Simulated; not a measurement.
Where the states of NiS lie

```yaml
crystal:
  lattice:
    - [3.42500, 0.00000, 0.00000]
    - [-1.71250, 2.96614, 0.00000]
    - [0.00000, 0.00000, 5.34000]
  atoms:
    - { symbol: Ni, position: [0.00000, 0.00000, 0.00000] }
    - { symbol: Ni, position: [0.00000, 0.00000, 0.50000] }
    - { symbol: S, position: [0.33333, 0.66667, 0.25000] }
    - { symbol: S, position: [0.66667, 0.33333, 0.75000] }
```

The cell is COD entry 1538654, as deposited and not checked against the literature; nothing was relaxed. It differs from other determinations.

Computed with DFT, PBE, all-electron LAPW, scalar-relativistic.

The runs use a Γ-centred 14×14×8 k mesh, Fermi–Dirac smearing of 0.03 eV, basis error target 0.5 meV/atom, spin-polarised from start moments Ni1 1.5, Ni2 1.5 μB (the moments died away, and the run ended non-magnetic).

(1) Which of the resolved shells contributes most within 0.3 eV of the Fermi level?

(2) Where is the centre of the filled Ni 3d states between -14 eV and the top of the filled states?

(3) Tabulate the density of states.

## Answers

(1) Ni 3d, with 60 % of all states there; S 3p follows with 33 %.

(2) -2.18 eV from the Fermi level.

(3) States per eV and cell, averaged over 0.6 eV, from -7.6 to 6.6 eV, with energies (bin centres) from the Fermi level; empty bins are left out. The partial columns, the largest 4 alone, are projections on Löwdin-orthogonalised atomic shells (those that the program's projection atoms carry: the occupied ones and, for some elements, an empty d or f shell; other empty shells have no column), summed over atoms of an element. Weights on diffuse s and p shells depend on that basis and aren't pure angular character.
| E (eV) | total | Ni 3d | S 3p | Ni 4s | S 3s |
| --- | --- | --- | --- | --- | --- |
| -7.4 | 1.10 | 0.09 | 0.77 | 0.20 | 0.02 |
| -6.8 | 2.46 | 0.23 | 1.80 | 0.32 | 0.07 |
| -6.2 | 1.90 | 0.26 | 1.39 | 0.16 | 0.07 |
| -5.6 | 1.46 | 0.25 | 1.06 | 0.08 | 0.04 |
| -5.0 | 3.11 | 0.77 | 2.15 | 0.10 | 0.03 |
| -4.4 | 6.42 | 2.40 | 3.84 | 0.05 | 0.02 |
| -3.8 | 2.79 | 1.21 | 1.50 | 0.01 | 0.01 |
| -3.2 | 0.83 | 0.56 | 0.25 | 0.00 | 0.00 |
| -2.6 | 2.45 | 2.20 | 0.17 | 0.01 | 0.00 |
| -2.0 | 7.00 | 6.73 | 0.09 | 0.03 | 0.01 |
| -1.4 | 10.24 | 9.29 | 0.67 | 0.10 | 0.07 |
| -0.8 | 4.15 | 3.26 | 0.70 | 0.04 | 0.09 |
| -0.2 | 3.06 | 1.99 | 0.84 | 0.04 | 0.13 |
| 0.4 | 3.48 | 1.90 | 1.36 | 0.07 | 0.07 |
| 1.0 | 2.71 | 1.30 | 1.29 | 0.04 | 0.02 |
| 1.6 | 0.18 | 0.08 | 0.09 | 0.00 | 0.00 |
| 2.8 | 0.03 | 0.00 | 0.00 | 0.02 | 0.00 |
| 3.4 | 0.45 | 0.02 | 0.04 | 0.28 | 0.01 |
| 4.0 | 1.07 | 0.04 | 0.14 | 0.57 | 0.02 |
| 4.6 | 1.33 | 0.04 | 0.17 | 0.54 | 0.04 |
| 5.2 | 2.17 | 0.07 | 0.26 | 0.63 | 0.09 |
| 5.8 | 1.70 | 0.05 | 0.20 | 0.47 | 0.10 |
| 6.4 | 1.92 | 0.04 | 0.12 | 0.23 | 0.02 |

The run behind this (4 atoms in its input) took 4.4 min (wall time) on one thread (processor not recorded). The program was a development build.
